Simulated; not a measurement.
**Tuning gaps by epitaxial strain**

Plane-wave DFT, r2SCAN, scalar-relativistic PAW potentials, cutoff 500 eV, no spin-orbit coupling; no spin polarisation. Equal strain along a and b of the conventional cell, c and the atoms relaxed; gaps sought over the whole zone. A star marks a structure that wasn't matched here to a measured phase, so it may never have been made and needn't be stable; unstarred phases aren't always the most stable ones.

```csv
crystal,strain: gap (eV)
AlGaN₂ (P3m1)*,-6.0 %: 3.375; -4.0 %: 3.476; -2.0 %: 3.477; +0.0 %: 3.395; +2.0 %: 3.154; +4.0 %: 2.797; +6.0 %: 2.454
SiC (P6_3mc),-6.0 %: 1.720; -4.0 %: 2.089; -2.0 %: 2.397; +0.0 %: 2.652; +2.0 %: 2.783; +4.0 %: 2.594; +6.0 %: 2.314
SnO (P4/nmm),-6.0 %: 0.730; -4.0 %: 0.141; -2.0 %: 0.145; +0.0 %: 0.363; +2.0 %: 0.650; +4.0 %: 0.926; +6.0 %: 1.166
GaN (P6_3mc),-6.0 %: 2.315; -4.0 %: 2.417; -2.0 %: 2.423; +0.0 %: 2.351; +2.0 %: 2.099; +4.0 %: 1.815; +6.0 %: 1.546
```

Problem. What are the slopes on either side of zero strain, and why can they differ?

Solution. AlGaN₂ (P3m1)* -41 and -121; SiC (P6_3mc) +128 and +66; SnO (P4/nmm) +109 and +144; GaN (P6_3mc) -36 and -126 meV per % (over the first step on the compressive side, then on the tensile side; a positive slope means the gap grows as the plane is stretched). The slope drops from the first side to the second in AlGaN₂ (P3m1)*, SiC (P6_3mc), GaN (P6_3mc). The gap is the smallest distance between any valence top and conduction valley, so its slope drops where another pair takes over. In AlGaN₂ (P3m1)*, SiC (P6_3mc), GaN (P6_3mc) the strain keeps the symmetry, so nothing splits at zero; most likely two bands or valleys cross within a step of it. A crossing can only lower the slope, so where it rises, as in SnO (P4/nmm), the cause is curvature. Relaxations kept the strained cell's symmetry, so distortions at large strain weren't sought, and coherent films seldom hold more than 2 to 3 %. The slope of one pair of band edges is as a rule more reliable than the Kohn–Sham gap, while the strain at which pairs cross shifts with the functional.

Cost: about 36 core-minutes for the runs cited, on Arm Neoverse V1, Intel Xeon Platinum 8488C (Sapphire Rapids), AMD EPYC 7R43 (Zen 3) (shared hosts).